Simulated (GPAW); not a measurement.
Runs of GPAW 26.7.0 on TiC. Symmetry: Fm-3m, No. 225, cubic system. Conventional cell: a = 4.331 Å, b = 4.331 Å, c = 4.331 Å, α = 90.00°, β = 90.00°, γ = 90.00°. Ti (site symmetry m-3m) is surrounded by 6 C at 2.17 Å. C (site symmetry m-3m) is surrounded by 6 Ti at 2.17 Å. The cell is a database's computed one.

```tsv
task	level	potentials or basis	cell	k mesh	smearing	band path	band points	optimizer	fmax	max steps	gap on the mesh (eV)	pressure (GPa)	relaxed volume (Å³/atom)
band structure	r2SCAN	GPAW PAW data sets (gpaw-data 1.2.1), pw	as given	11 × 11 × 11	fermi-dirac 0.05 eV	GXWKGLUWLK,UX	100	-	-	-	-	0.3	-
single point	PBE	GPAW PAW data sets (gpaw-data 1.2.1), pw	as given	11 × 11 × 11	gaussian 0.029 eV	-	-	-	-	-	none	0.9	-
single point	PBE	GPAW PAW data sets (gpaw-data 1.2.1), pw	as given	11 × 11 × 11	gaussian 0.026 eV	-	-	-	-	-	none	0.9	-
relaxation of cell and atoms	LDA	the program's PAW data sets (release 1.2.1) made for this functional, pw	relaxed	11 × 11 × 11	fermi-dirac 0.05 eV	-	-	LBFGS	0.05 eV/Å	40	none	0.4	9.69
relaxation of cell and atoms	RPBE+D3(BJ)	the program's PAW data sets (release 1.2.1) made for this functional, pw	relaxed	11 × 11 × 11	fermi-dirac 0.05 eV	-	-	LBFGS	0.01 eV/Å	40	none	0.0	8.92
single point	PBE	GPAW PAW data sets (gpaw-data 1.2.1), pw	as given	11 × 11 × 11	gaussian 0.025 eV	-	-	-	-	-	none	0.9	-
band structure	LDA	the program's PAW data sets (release 1.2.1) made for this functional, pw	as given	11 × 11 × 11	fermi-dirac 0.05 eV	GXWKGLUWLK,UX	100	-	-	-	-	(a)	-
```

Alike in all rows: no spin polarisation; cutoff (eV) 800.

Q: Estimate the missing entries.

A: (a) -11.8.

Caveats: the real-space grid changes only in steps as the cell moves (some runs); the PAW data sets were made with another functional, which shifts forces and pressure a little (some runs); pairwise dispersion overbinds metals, which lowers pressure and volume (some runs).

A k mesh can miss the band edges.

A gap of «none» marks a metal or a gap under the smearing width.

Not every run made on this cell is shown here.

Wall times with 2 atoms in the input: PBE single point (3 runs), 18 to 36 s each; LDA band structure, 38 s; LDA cell relaxation, 50 s; RPBE+D3(BJ) cell relaxation, 68 s; r2SCAN band structure, 98 s. They ran on one thread of various Arm Neoverse and Intel Xeon processors. This isn't a like-for-like benchmark. The hosts were shared, so the times are rough.
